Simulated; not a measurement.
The system is Zr2Ir.

```xyz
6
Lattice="-3.2509 3.2509 2.8968 3.2509 -3.2509 2.8968 3.2509 3.2509 -2.8968" Properties=species:S:1:pos:R:3 pbc="T T T"
Ir    0.0000    0.0000    1.4484
Ir    0.0000    0.0000    4.3453
Zr    2.1197    1.1311    0.0000
Zr    1.1311    2.1197    2.8968
Zr    2.1197   -1.1311    2.8968
Zr    1.1311    4.3820    0.0000
```

The cell is a database's computed one.

| Quantity | Value |
| --- | --- |
| Program | unnamed code |
| Task | relaxation of cell and atoms |
| Functional | PBEsol |
| Potentials or basis | built-in PAW |
| Cutoff | 420 eV (not typed: the program's choice for these potentials) |
| k mesh | 6 × 6 × 6 |
| Occupations | fermi-dirac, width 0.05 eV |
| Spin | no spin polarisation |

At the start: volume 20.41 Å³/atom.

Task: How do energy, volume and symmetry change on relaxing?

Result: It ends after 6 steps and the volume is 19.65 Å³/atom (-3.7 %); space group I4/mcm (No. 140, to 0.05 Å).

Step by step:
```tsv
step	energy change (eV)	largest force (eV/Å)	volume (Å³)
1	0.0000	0.0334	122.46
2	-0.0753	0.0190	118.31
3	-0.0763	0.0143	117.92
4	-0.0764	0.0046	117.90
5	-0.0764	0.0001	117.90
6	-0.0754	0.0000	117.90
```

Final structure:
```
CELL_PARAMETERS angstrom
-3.23007 3.23007 2.82499
3.23007 -3.23007 2.82499
3.23007 3.23007 -2.82499
ATOMIC_POSITIONS crystal
Ir 0.25000 0.25000 0.00000
Ir 0.75000 0.75000 0.00000
Zr 0.16888 0.33112 0.50000
Zr 0.83112 0.66888 0.50000
Zr 0.33112 0.83112 0.16224
Zr 0.66888 0.16888 0.83776
```

Caveat: the plane-wave basis is chosen anew once the cell has moved, so the energies of steps on either side of that aren't comparable; the PAW data sets come from PBE, with cores solved anew for the run's functional, which leaves a small shift of forces and pressure.

A run of the PBEsol cell relaxation behind this (6 atoms in its input) needed 47 s on one thread of Intel Xeon at 2.3 GHz, with a peak memory of 0.52 GiB. The command was `dft run input.yaml --threads 1 --pin off --max-ram 3584MiB --backend cpu --events-out ev --progress --plain --runs-dir out`. The host was shared with other jobs. The program was a development build.
